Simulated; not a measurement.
## Band structure of Li3Pb

```xyz
4
Lattice="0.0000 3.3435 3.3435 3.3435 0.0000 3.3435 3.3435 3.3435 0.0000" Properties=species:S:1:pos:R:3 pbc="T T T"
Li    3.3435    3.3435    3.3435
Li    1.6718    1.6718    1.6718
Li    5.0152    5.0152    5.0152
Pb    0.0000    0.0000    0.0000
```

Atoms are numbered in the order listed.

The cell is COD entry 1523128, as deposited and not checked against the literature; nothing was relaxed.

Theory: DFT, PBE, all-electron LAPW, Dirac equation with spin-orbit coupling.

The runs use a Γ-centred 11×11×11 k mesh, Fermi–Dirac smearing of 0.05 eV, basis error target 1 meV/atom, no spin polarisation.

Points in fractions of the reciprocal vectors of this cell: Γ (0, 0, 0), X (0.5, 0, 0.5), U (0.625, 0.25, 0.625), K (0.375, 0.375, 0.75), L (0.5, 0.5, 0.5), W (0.5, 0.25, 0.75). The path joins them by straight lines in the order Γ–X–U–K–Γ–L–W–X; legs that retrace an earlier one aren't tabulated. Energies are in eV from the Fermi level.

Metal or insulator at this level of theory?

No gap opens: metallic or semimetallic.

Tabulate bands 44 to 49, counted from the lowest band of the run, along the path.


```tsv
k (1/Å)	point	band 44	band 45	band 46	band 47	band 48	band 49
0.00	Γ	1.81	1.81	1.81	2.40	2.40	3.50
0.19		0.94	1.16	1.16	3.29	3.29	3.52
0.38		-0.06	0.26	0.26	2.76	2.76	3.52
0.56		-0.86	-0.45	-0.45	1.81	1.81	3.52
0.75		-1.34	-0.88	-0.88	1.26	1.26	3.51
0.94	X	-1.50	-1.03	-1.03	1.09	1.09	3.51
1.01		-1.52	-1.05	-1.05	1.16	1.16	3.56
1.07		-1.61	-1.08	-1.08	1.32	1.32	3.70
1.14		-1.75	-1.05	-1.05	1.53	1.53	3.95
1.21		-1.91	-0.96	-0.96	1.74	1.74	4.30
1.27	U	-2.01	-0.82	-0.82	1.92	1.92	4.73
1.39		-1.97	-0.89	-0.89	2.23	2.23	4.84
1.50		-1.83	-1.08	-1.08	2.84	2.84	4.11
1.62		-1.83	-1.08	-1.08	2.84	2.84	4.11
1.73		-1.97	-0.89	-0.89	2.23	2.23	4.84
1.85	K	-2.01	-0.82	-0.82	1.92	1.92	4.73
2.05		-1.81	-0.21	-0.21	2.34	2.34	4.66
2.25		-1.17	0.58	0.58	2.69	2.69	3.81
2.45		-0.30	1.26	1.26	2.91	2.91	3.60
2.64		0.76	1.56	1.56	2.86	2.86	3.66
2.84	Γ	1.81	1.81	1.81	2.40	2.40	3.50
3.01		1.03	1.63	1.63	2.74	2.74	3.71
3.17		0.50	1.33	1.33	2.75	2.75	3.66
3.33		0.23	1.10	1.10	2.69	2.69	3.20
3.49		0.07	0.98	0.98	2.65	2.65	2.79
3.66	L	0.02	0.94	0.94	2.63	2.63	2.64
3.79		-0.28	0.54	0.54	2.69	2.69	2.84
3.92		-0.92	-0.10	-0.10	2.78	2.78	3.19
4.06		-1.51	-0.71	-0.71	2.91	2.91	3.60
4.19		-1.85	-1.25	-1.25	3.04	3.04	4.00
4.32	W	-1.82	-1.58	-1.58	3.10	3.10	4.21
4.42		-1.79	-1.52	-1.52	2.71	2.71	4.66
4.51		-1.72	-1.39	-1.39	2.11	2.11	4.29
4.60		-1.63	-1.22	-1.22	1.59	1.59	3.87
4.70		-1.54	-1.08	-1.08	1.23	1.23	3.60
4.79	X	-1.50	-1.03	-1.03	1.09	1.09	3.51
```

Run time: the run behind this (4 atoms in its input) took 82 s of wall time on one thread of Intel Xeon 6975P-C (Granite Rapids), with a peak memory of 0.68 GiB. The command was `dft run input.yaml --threads 1 --pin off --max-ram 4096MiB --backend cpu --events-out ev --progress --plain --runs-dir out`. The host was shared, and the program was a development build.
